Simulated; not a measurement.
Input file:

```yaml
crystal:
  lattice:
    - [0.0, 2.888010988, 2.888010988]
    - [2.888010988, 0.0, 2.888010988]
    - [2.888010988, 2.888010988, 0.0]
  atoms:
    - { symbol: Al, position: [0.0, 0.0, 0.0] }
    - { symbol: Cu, position: [0.5, 0.5, 0.5] }
    - { symbol: Cu, position: [0.25, 0.25, 0.25] }
    - { symbol: Cu, position: [0.75, 0.75, 0.75] }
basis:
  ecutwfc: 420
kpoints:
  mp_grid: { grid: [12, 12, 12] }
hamiltonian:
  xc: pbe
scf:
  occupations: { method: gaussian, width: 0.1 }
output:
  forces: true
  stress: true
  eigenvalues: true
  write_density: true
  write_potential: true
  elf: true
  volumetric_format: npy
relax:
  adjacent_minimum: "off"
  f_tol: 0.005
  max_steps: 80
  cell: { stress_tol: 0.05 }
```

Run as
```bash
dft run input.yaml --threads 1 --pin off --max-ram 2560MiB --backend cpu --events-out ev --progress --plain --runs-dir out
```

These are results of DFT PBE, scalar-relativistic, plane waves, PAW, not measurements.

Part of what the program printed, abridged:

```
Pseudopotentials: kind: paw
Pseudopotential: Al, paw, valence charge 3, recommended cutoff 420 eV (normal)
Pseudopotential: Cu, paw, valence charge 19, recommended cutoff 420 eV (normal)
Functional definition: PBE
Crystal: 4 atoms, lattice volume = 48.176 Å³
Basis set: ecut = 420 eV, 941 PW (Γ), exchange–correlation on 60×60×60 points (8 copies of the dense FFT grid, shifted against one another)
Bands: 36, of which v1, the nominal top of the filled ones, is band 30 counted from 1 (29 counted from 0)
Symmetry: 48 space group operations
Space group: Fm-3m (ITA 225), of the structure as read, at distance tolerance 3.6e-5 Å
k-points: 72 of 1728
Initial density: superposition of atomic densities (neutral atoms: chi_scale 0, normalization atom), corrected by the library's trained network
Initial wavefunctions: pseudopotential atomic-orbital guess
Functional: x = pbe(κ = 0.804, μ = 0.21951497), c = pbe(β = 0.06672455)
SCF iter   1: F=—  HF=-20413.671097 eV  |F-HF|=—  |Δ(HF+E_count)|=         —  Δρ=4.19e-3  dr2=6.32e-3  ethr=1.77e-3  ⟨swp⟩=5.2  Hψ=8897  notcnv=0  defer=6
SCF iter   2: F=—  HF=-20413.670372 eV  |F-HF|=—  |Δ(HF+E_count)|=   7.25e-4  Δρ=8.62e-4  dr2=4.11e-4  ethr=1.05e-5  ⟨swp⟩=2.0  Hψ=4311  notcnv=0  defer=9
SCF iter   3: F=—  HF=-20413.670315 eV  |F-HF|=—  |Δ(HF+E_count)|=   5.66e-5  Δρ=7.03e-4  dr2=2.97e-4  ethr=6.85e-7  ⟨swp⟩=2.5  Hψ=4051  notcnv=0  defer=9
SCF iter   4: F=—  HF=-20413.670271 eV  |F-HF|=—  |Δ(HF+E_count)|=   4.46e-5  Δρ=1.57e-4  dr2=1.14e-5  ethr=4.94e-7  ⟨swp⟩=2.1  Hψ=3154  notcnv=0  defer=9
SCF iter   5: F=—  HF=-20413.670260 eV  |F-HF|=—  |Δ(HF+E_count)|=   1.06e-5  Δρ=6.83e-5  dr2=1.56e-6  ethr=1.89e-8  ⟨swp⟩=2.0  Hψ=4497  notcnv=0  defer=9
SCF iter   6: F=—  HF=-20413.670260 eV  |F-HF|=—  |Δ(HF+E_count)|=   3.96e-8  Δρ=3.22e-5  dr2=3.62e-7  ethr=2.60e-9  ⟨swp⟩=2.0  Hψ=3732  notcnv=0  defer=9
SCF iter   7: F=-20413.670260 eV  HF=-20413.670260 eV  |F-HF|=3.75e-8  |Δ(HF+E_count)|=   7.95e-8  Δρ=8.59e-6  dr2=5.46e-8  ethr=1.67e-10  ⟨swp⟩=10.9  Hψ=18799  notcnv=0
SCF 1 converged in 7 iterations: F = -20413.670260 eV  dr2 = 5.46e-8
relax step   1: F+E_penalty+E_count = -20413.67026006 eV  Δ(F+E_penalty+E_count) = +0.000e0 eV  max|allowed force component| = 2.429e-17 eV/Å  Δτ_max = 0.0000 Å  P = +5.894 GPa  Ω = 48.176 Å³  (7 SCF iters, dr2 threshold 1.00e-7 eV, accepted)
Crystal: 4 atoms, lattice volume = 49.276 Å³
Initial density: handed on by an earlier stage of this run
Initial wavefunctions: those handed on with the density
SCF iter   1: F=—  HF=-20413.703944 eV  |F-HF|=—  |Δ(HF+E_count)|=         —  Δρ=9.02e-3  dr2=2.91e-2  ethr=4.81e-5  ⟨swp⟩=1.1  Hψ=11274  notcnv=0
SCF iter   2: F=—  HF=-20413.699033 eV  |F-HF|=—  |Δ(HF+E_count)|=   4.91e-3  Δρ=1.74e-3  dr2=1.91e-3  ethr=4.81e-5  ⟨swp⟩=2.0  Hψ=3443  notcnv=0
SCF iter   3: F=—  HF=-20413.698170 eV  |F-HF|=—  |Δ(HF+E_count)|=   8.62e-4  Δρ=1.48e-3  dr2=1.25e-3  ethr=3.19e-6  ⟨swp⟩=2.0  Hψ=3756  notcnv=0
SCF iter   4: F=—  HF=-20413.697935 eV  |F-HF|=—  |Δ(HF+E_count)|=   2.36e-4  Δρ=3.76e-4  dr2=5.40e-5  ethr=2.09e-6  ⟨swp⟩=2.5  Hψ=3732  notcnv=0
SCF iter   5: F=—  HF=-20413.697959 eV  |F-HF|=—  |Δ(HF+E_count)|=   2.47e-5  Δρ=1.63e-4  dr2=1.01e-5  ethr=9.00e-8  ⟨swp⟩=2.0  Hψ=3880  notcnv=0
SCF iter   6: F=—  HF=-20413.697958 eV  |F-HF|=—  |Δ(HF+E_count)|=   1.64e-6  Δρ=6.86e-5  dr2=2.47e-6  ethr=1.69e-8  ⟨swp⟩=2.0  Hψ=3728  notcnv=0
SCF iter   7: F=-20413.697957 eV  HF=-20413.697957 eV  |F-HF|=1.48e-7  |Δ(HF+E_count)|=   2.54e-7  Δρ=1.39e-5  dr2=1.66e-7  ethr=6.67e-10  ⟨swp⟩=6.0  Hψ=16574  notcnv=0
SCF 2 converged in 7 iterations: F = -20413.697957 eV  dr2 = 1.66e-7
relax step   2: F+E_penalty+E_count = -20413.69795719 eV  Δ(F+E_penalty+E_count) = -2.770e-2 eV  max|allowed force component| = 6.881e-17 eV/Å  Δτ_max = 0.0000 Å  P = +2.468 GPa  Ω = 49.276 Å³  energy of the carried Pulay correction = -7.641e-4 eV  (7 SCF iters, dr2 threshold 4.00e-7 eV, accepted)
Crystal: 4 atoms, lattice volume = 50.100 Å³
SCF iter   1: F=—  HF=-20413.707302 eV  |F-HF|=—  |Δ(HF+E_count)|=         —  Δρ=6.59e-3  dr2=1.58e-2  ethr=2.63e-5  ⟨swp⟩=1.0  Hψ=11215  notcnv=0
SCF iter   2: F=—  HF=-20413.704654 eV  |F-HF|=—  |Δ(HF+E_count)|=   2.65e-3  Δρ=1.29e-3  dr2=1.07e-3  ethr=2.63e-5  ⟨swp⟩=2.2  Hψ=3516  notcnv=0
SCF iter   3: F=—  HF=-20413.704200 eV  |F-HF|=—  |Δ(HF+E_count)|=   4.54e-4  Δρ=1.05e-3  dr2=6.49e-4  ethr=1.79e-6  ⟨swp⟩=2.0  Hψ=3685  notcnv=0
SCF iter   4: F=—  HF=-20413.704076 eV  |F-HF|=—  |Δ(HF+E_count)|=   1.24e-4  Δρ=2.58e-4  dr2=2.84e-5  ethr=1.08e-6  ⟨swp⟩=2.5  Hψ=3790  notcnv=0
SCF iter   5: F=—  HF=-20413.704083 eV  |F-HF|=—  |Δ(HF+E_count)|=   6.69e-6  Δρ=5.20e-5  dr2=2.04e-6  ethr=4.74e-8  ⟨swp⟩=2.0  Hψ=3870  notcnv=0
SCF iter   6: F=—  HF=-20413.704083 eV  |F-HF|=—  |Δ(HF+E_count)|=   9.28e-8  Δρ=4.81e-5  dr2=9.07e-7  ethr=6.67e-10  ⟨swp⟩=9.6  Hψ=21526  notcnv=0
SCF iter   7: F=-20413.704083 eV  HF=-20413.704083 eV  |F-HF|=1.02e-7  |Δ(HF+E_count)|=   2.05e-7  Δρ=1.57e-5  dr2=9.30e-8  ethr=6.67e-10  ⟨swp⟩=6.0  Hψ=16732  notcnv=0
SCF 3 converged in 7 iterations: F = -20413.704083 eV  dr2 = 9.30e-8
relax step   3: F+E_penalty+E_count = -20413.70408253 eV  Δ(F+E_penalty+E_count) = -6.125e-3 eV  max|allowed force component| = 5.493e-17 eV/Å  Δτ_max = 0.0000 Å  P = +0.168 GPa  Ω = 50.100 Å³  energy of the carried Pulay correction = -1.325e-3 eV  (7 SCF iters, dr2 threshold 4.00e-7 eV, accepted)
Crystal: 4 atoms, lattice volume = 50.163 Å³
SCF iter   1: F=—  HF=-20413.704093 eV  |F-HF|=—  |Δ(HF+E_count)|=         —  Δρ=5.02e-4  dr2=9.17e-5  ethr=1.51e-7  ⟨swp⟩=2.5  Hψ=10378  notcnv=0
SCF iter   2: F=—  HF=-20413.704083 eV  |F-HF|=—  |Δ(HF+E_count)|=   9.57e-6  Δρ=1.01e-4  dr2=6.74e-6  ethr=1.51e-7  ⟨swp⟩=2.6  Hψ=3762  notcnv=0
SCF iter   3: F=—  HF=-20413.704074 eV  |F-HF|=—  |Δ(HF+E_count)|=   9.55e-6  Δρ=7.63e-5  dr2=3.59e-6  ethr=1.12e-8  ⟨swp⟩=2.7  Hψ=3940  notcnv=0
SCF iter   4: F=—  HF=-20413.704073 eV  |F-HF|=—  |Δ(HF+E_count)|=   6.69e-7  Δρ=1.88e-5  dr2=1.83e-7  ethr=5.98e-9  ⟨swp⟩=2.5  Hψ=3814  notcnv=0
SCF iter   5: F=-20413.704073 eV  HF=-20413.704073 eV  |F-HF|=1.78e-8  |Δ(HF+E_count)|=   7.94e-8  Δρ=6.33e-6  dr2=1.82e-8  ethr=3.05e-10  ⟨swp⟩=2.0  Hψ=3869  notcnv=0
SCF iter   6: F=-20413.704073 eV  HF=-20413.704073 eV  |F-HF|=1.11e-8  |Δ(HF+E_count)|=   2.34e-9  Δρ=4.70e-6  dr2=9.26e-9  ethr=3.03e-11  ⟨swp⟩=4.9  Hψ=15035  notcnv=0
SCF 4 converged in 6 iterations: F = -20413.704073 eV  dr2 = 9.26e-9
relax step   4: F+E_penalty+E_count = -20413.70407330 eV  Δ(F+E_penalty+E_count) = +9.237e-6 eV  max|allowed force component| = 5.320e-17 eV/Å  Δτ_max = 0.0000 Å  P = +0.001 GPa  Ω = 50.163 Å³  energy of the carried Pulay correction = -1.368e-3 eV  (6 SCF iters, dr2 threshold 7.08e-8 eV, accepted)
Initial wavefunctions: pseudopotential atomic-orbital guess (no wavefunctions were taken with the density)
SCF iter   1: F=—  HF=-20413.704438 eV  |F-HF|=—  |Δ(HF+E_count)|=         —  Δρ=8.67e-4  dr2=8.26e-6  ethr=1.82e-8  ⟨swp⟩=3.0  Hψ=15995  notcnv=0
SCF iter   2: F=—  HF=-20413.705115 eV  |F-HF|=—  |Δ(HF+E_count)|=   6.77e-4  Δρ=4.42e-4  dr2=2.68e-6  ethr=1.38e-8  ⟨swp⟩=1.0  Hψ=2592  notcnv=0
SCF iter   3: F=—  HF=-20413.705350 eV  |F-HF|=—  |Δ(HF+E_count)|=   2.35e-4  Δρ=5.03e-5  dr2=2.22e-7  ethr=4.47e-9  ⟨swp⟩=2.4  Hψ=3786  notcnv=0
SCF iter   4: F=—  HF=-20413.705352 eV  |F-HF|=—  |Δ(HF+E_count)|=   1.51e-6  Δρ=8.05e-6  dr2=1.90e-8  ethr=3.70e-10  ⟨swp⟩=2.0  Hψ=4341  notcnv=0
SCF iter   5: F=—  HF=-20413.705352 eV  |F-HF|=—  |Δ(HF+E_count)|=   3.98e-8  Δρ=1.64e-6  dr2=8.21e-10  ethr=3.16e-11  ⟨swp⟩=2.0  Hψ=3742  notcnv=0
SCF iter   6: F=—  HF=-20413.705352 eV  |F-HF|=—  |Δ(HF+E_count)|=   1.09e-9  Δρ=1.05e-6  dr2=4.97e-10  ethr=1.37e-12  ⟨swp⟩=2.0  Hψ=3714  notcnv=0
SCF iter   7: F=—  HF=-20413.705352 eV  |F-HF|=—  |Δ(HF+E_count)|=  8.73e-11  Δρ=4.28e-7  dr2=1.16e-10  ethr=1.00e-12  ⟨swp⟩=2.1  Hψ=3625  notcnv=0
SCF iter   8: F=-20413.705352 eV  HF=-20413.705352 eV  |F-HF|=2.18e-11  |Δ(HF+E_count)|=  2.91e-11  Δρ=1.65e-7  dr2=2.36e-11  ethr=1.00e-12  ⟨swp⟩=5.0  Hψ=10618  notcnv=0
SCF 5 converged in 8 iterations: F = -20413.705352 eV  dr2 = 2.36e-11
SCF converged after 8 iterations
Free energy (F): -20413.705352 eV
Harris-Foulkes:  -20413.705352 eV  (|F-HF|=2.18e-11)
Internal energy: -20413.700392 eV  (E = F + TS)
E sigma→0 (E₀):  -20413.702872 eV
Entropy (-TS):   -0.004960 eV (-1.240 meV/atom)
Fermi energy:    14.646723 eV
--- Per-component energies (eV) ---
  E_band       = -1191.527731
  E_kinetic    = 923.383145
  E_local      = -14088.860697  (includes V_loc(G=0)·N_el)
  E_nonlocal   = 1177.120148
  E_hartree    = 6265.073105
  E_xc         = -309.458167
  E_vxc        = -377.103626  (∫ρ·V_xc dr)
  E_paw        = -5454.298335  (= ΣΔE_a)
  E_vpaw       = -1356.213356  (= ΣTr[D̂ρ^β])
  E_aug_tail   = 0.000852  (compensation charges beyond the density's cutoff)
  E_ewald      = -8926.660444
  E_smearing   = -0.004960  (= −TS)
--- Forces (eV/Å), atoms counted from 1 ---
  atom   1  Al     0.00000000     0.00000000     0.00000000
  atom   2  Cu     0.00000000     0.00000000     0.00000000
  atom   3  Cu     0.00000000     0.00000000     0.00000000
  atom   4  Cu     0.00000000     0.00000000     0.00000000
--- Stress (GPa, compression-positive) ---
       -0.011500       0.000000       0.000000
        0.000000      -0.011500       0.000000
        0.000000       0.000000      -0.011500
  P = ⅓ Tr σ = -0.0115 GPa (-0.115 kbar)
--- Band table (eV; the first three rows and the last of 72) ---
  k-point 0: bands = ["-98.4355", "-98.4336", "-98.1201", "-55.8068", "-55.8068", "-55.8068", "-55.7996", "-55.7996", "-55.7996", "-55.4890", "-55.4890", "-55.4890", "4.3181", "10.1697", "10.1697", "10.2347", "10.2347", "10.2347", "11.0418", "11.0418", "11.0418", "11.9976", "11.9976", "11.9976", "12.1573", "12.1573", "12.2802", "12.2802", "18.3555", "18.3555", "18.3555", "18.6644", "18.6644", "18.6644", "19.4343", "20.8675"]
  k-point 1: bands = ["-98.4355", "-98.4337", "-98.1201", "-55.8069", "-55.8067", "-55.8067", "-55.7998", "-55.7998", "-55.7995", "-55.4890", "-55.4889", "-55.4889", "4.4118", "10.1370", "10.1370", "10.1947", "10.3073", "10.3073", "11.0339", "11.0339", "11.0458", "11.9258", "11.9408", "11.9408", "12.1911", "12.1911", "12.2734", "12.2734", "16.9609", "17.9308", "17.9308", "18.8492", "19.1428", "19.1428", "20.1142", "21.0466"]
  k-point 2: bands = ["-98.4354", "-98.4338", "-98.1202", "-55.8070", "-55.8064", "-55.8064", "-55.8001", "-55.8001", "-55.7994", "-55.4892", "-55.4888", "-55.4888", "4.6910", "10.0752", "10.1253", "10.1253", "10.4315", "10.4315", "11.0135", "11.0135", "11.0142", "11.7486", "11.8248", "11.8248", "12.2259", "12.2259", "12.2692", "12.2692", "15.4252", "17.5124", "17.5124", "18.6170", "19.3806", "19.3806", "20.4822", "20.9294"]
  k-point 71: bands = ["-98.4345", "-98.4345", "-98.1203", "-55.8111", "-55.8081", "-55.8039", "-55.8039", "-55.7967", "-55.7967", "-55.4893", "-55.4893", "-55.4878", "8.2557", "9.1324", "9.1324", "9.6367", "10.8738", "10.9176", "10.9504", "10.9504", "11.1852", "11.1852", "11.5796", "11.7253", "12.2145", "12.2145", "12.3698", "12.3906", "12.5397", "12.7369", "12.7369", "20.0820", "20.0820", "20.1207", "20.1811", "25.5889"]
--- Relaxed structure (4 steps of the walk, 4 accepted, 1 SCFs on fresh bases) ---
  F+E_penalty+E_count = -20413.70535178 eV   max|allowed force component| = 7.864e-17 eV/Å   (the final SCF, on the basis selected at the relaxed cell)
  cell:  # Å, volume = 50.1630 Å³
    - [0.0, 2.92719093, 2.92719093]
    - [2.92719093, 0.0, 2.92719093]
    - [2.92719093, 2.92719093, 0.0]
  atoms:
    - { symbol: Al, position: [0.0, 0.0, 0.0] }
    - { symbol: Cu, position: [0.5, 0.5, 0.5] }
    - { symbol: Cu, position: [0.25, 0.25, 0.25] }
    - { symbol: Cu, position: [0.75, 0.75, 0.75] }
```

The relaxation met its thresholds.

The run took 38 s on 1 thread of Intel(R) Xeon(R) Platinum 8259CL CPU @ 2.50GHz (Skylake/Cascade Lake), on a shared host, peak memory 0.47 GiB.